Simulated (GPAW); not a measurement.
Write an ASE script for GPAW 26.7.0 that does the following.

```yaml
Task: relaxation of cell and atoms
Functional: PBEsol
Dispersion: D4
Potentials_or_basis: PAW data sets generated in the run's folder for this functional
Cutoff: 600 eV
Basis: pw
k_mesh: 7 × 7 × 7
Occupations: fermi-dirac, width 0.05 eV
Spin: collinear spin, ferromagnetic start
Starting_moments: "[1.0, 0.0, 0.0] μB"
Maxiter: 150
Optimizer: BFGS
Fmax: 0.02 eV/Å
Max_steps: 60
Convergence: density=1e-05 forces=0.0001
```

Si2Ni:

```xyz
3
Lattice="0.0000 2.7030 2.7030 2.7030 0.0000 2.7030 2.7030 2.7030 0.0000" Properties=species:S:1:pos:R:3 pbc="T T T"
Ni    0.0000    0.0000    0.0000
Si    4.0545    4.0545    4.0545
Si    1.3515    1.3515    1.3515
```

One way to write it, as run:

run.py

```python
from ase import Atoms
from ase.calculators.mixing import SumCalculator
from ase.filters import FrechetCellFilter
from ase.io import write
from ase.optimize import BFGS
from dftd4.ase import DFTD4
from gpaw import GPAW, PW, setup_paths

setup_paths.insert(0, '.')

atoms = Atoms(['Ni', 'Si', 'Si'],
              cell=[[0.0, 2.703, 2.703],
                    [2.703, 0.0, 2.703],
                    [2.703, 2.703, 0.0]],
              scaled_positions=[[0.0, 0.0, 0.0],
                                [0.75, 0.75, 0.75],
                                [0.25, 0.25, 0.25]],
              pbc=True)
atoms.set_initial_magnetic_moments([1.0, 0.0, 0.0])

calc = GPAW(mode=PW(600),
            xc='PBEsol',
            kpts={'size': (7, 7, 7), 'gamma': True},
            occupations={'name': 'fermi-dirac', 'width': 0.05},
            nbands=24,
            convergence={'density': 1e-05, 'forces': 0.0001},
            maxiter=150,
            txt='gpaw.txt')
atoms.calc = SumCalculator([calc, DFTD4(method='pbesol')])
opt = BFGS(FrechetCellFilter(atoms), trajectory='relax.traj', logfile='-')
done = opt.run(fmax=0.02, steps=60)
calc.write('gs.gpw')
write('result.traj', atoms)
print('Converged:', done)
print('Cell:', atoms.cell.cellpar().round(4))
print('Volume:', round(atoms.get_volume(), 4))
print(atoms.get_scaled_positions().round(5))
```

Potentials or basis: PAW data sets generated in the run's folder for this functional, pw.

Command:

```sh
$ gpaw-setup -f PBEsol Ni Si
$ OMP_NUM_THREADS=1 python run.py
```

Results of the run:

```json
{"Relaxed volume": "12.91 Å³/atom", "Relaxed cell": "a = 3.798 Å, b = 3.798 Å, c = 3.798 Å, α = 60.00°, β = 60.00°, γ = 60.00°", "Space group after relaxing (to 0.05 Å)": "Fm-3m (No. 225)", "Energy gained by relaxing": "2.5 meV/atom", "Ionic steps": "3", "Pressure after relaxing": "0.1 GPa", "Band gap on the k mesh": "none (metal or under the smearing width)", "Net moment": "0.00 μB per cell", "Dispersion energy per atom": "-0.266 eV"}
```

Caveat: each step starts from the last one's moments, so a moment once lost doesn't come back; the stock nickel data set gives pressures a few GPa off other programs; the real-space grid changes only in steps as the cell moves; pairwise dispersion overbinds metals, which lowers pressure and volume.

Wall time 5.3 min on 1 thread of Arm Neoverse N1, with other jobs on the host, peak memory 0.27 GiB.
